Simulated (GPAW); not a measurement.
BiO:

```
CELL_PARAMETERS angstrom
1.99990 1.15464 3.12233
-1.99990 1.15464 3.12233
0.00000 -2.30928 3.12233
ATOMIC_POSITIONS crystal
Bi 0.00727 0.00727 0.00727
O 0.26773 0.26773 0.26773
```

The cell comes from a database or a generator and needn't be the stable form of this composition.

Base run:

```yaml
Program: GPAW 26.7.0
Functional: LDA
Potentials_or_basis: the program's PAW data sets (release 1.2.1) made for this functional
Cutoff: 800 eV
Basis: pw
k_mesh: 7 × 7 × 7
Occupations: fermi-dirac, width 0.05 eV
Spin: no spin polarisation
```

Its results: pressure -5.4 GPa; largest force 0.021 eV/Å.

**Question.** The run is repeated on the same cell with these changes: functional from LDA to PBEsol; potentials or basis from the program's PAW data sets (release 1.2.1) made for this functional to PAW data sets generated in the run's folder for this functional. What comes out?

**Answer.** Pressure -3.2 GPa; largest force 0.011 eV/Å.

Caveats: an odd number of electrons without spin polarisation forces a metal; a magnetic or distorted state may lie lower.

Wall-clock times with 2 atoms in the input: LDA band structure, 87 s; PBEsol band structure, 91 s. They ran on one thread of Arm Neoverse V1. The times give a sense of scale, and aren't a controlled comparison. The hosts were shared with other jobs, which can slow a run.
